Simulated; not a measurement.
A run of the program is set up as follows.

The input input.yaml:

```yaml
crystal:
  lattice:
    - [3.5961, 0.0, 0.0]
    - [0.0, 3.5961, 0.0]
    - [0.0, 0.0, 5.177]
  atoms:
    - { symbol: Zr, position: [0.5, 0.5, 0.5] }
    - { symbol: Zr, position: [0.0, 0.0, 0.0] }
    - { symbol: O, position: [0.5, 0.0, 0.797] }
    - { symbol: O, position: [0.5, 0.0, 0.297] }
    - { symbol: O, position: [0.0, 0.5, 0.703] }
    - { symbol: O, position: [0.0, 0.5, 0.203] }
hamiltonian:
  xc: revpbe
  pseudopotentials: { kind: paw }
  dispersion: d3bj
kpoints:
  mp_grid: { grid: [7, 7, 5] }
scf:
  occupations: { method: fermi_dirac, width: 0.05 }
output:
  forces: true
  stress: true
relax:
  f_tol: 0.01
  max_steps: 40
  cell: { stress_tol: 0.05 }
```

Potentials or basis: built-in PAW.

Launch:

```bash
$ dft run input.yaml --threads 2 --pin off --max-ram 5632MiB --backend cpu --events-out ev --progress --plain --runs-dir out
```

Q: Estimate the relaxed cell.

A: a = 3.599 Å, b = 3.599 Å, c = 5.222 Å, α = 90.00°, β = 90.00°, γ = 90.00°.

Q: What does it give for the space group after relaxing (to 0.05 Å)?

A: P4_2/nmc (No. 137).

Step by step:
```tsv
step	energy change (eV)	largest force (eV/Å)	volume (Å³)
1	0.0000	0.0531	66.95
2	-0.0004	0.0858	67.41
3	-0.0019	0.0641	67.45
4	-0.0029	0.0235	67.41
5	-0.0031	0.0006	67.63
6	-0.0032	0.0002	67.61
7	-0.0063	0.0003	67.61
8	-0.0062	0.0005	67.65
9	-0.0064	0.0004	67.65
```

Caveat: the plane-wave basis is chosen anew once the cell has moved, so the energies of steps on either side of that aren't comparable; the PAW data sets come from PBE, with cores solved anew for the run's functional, which leaves a small shift of forces and pressure. Zero-point motion and thermal expansion aren't in these numbers.

The revPBE+D3(BJ) cell relaxation behind this (6 atoms in its input) took 7.7 s (wall time) on 2 threads of Intel Xeon 6975P-C (Granite Rapids), with a peak memory of 0.46 GiB. The host was shared, and the program was a development build.
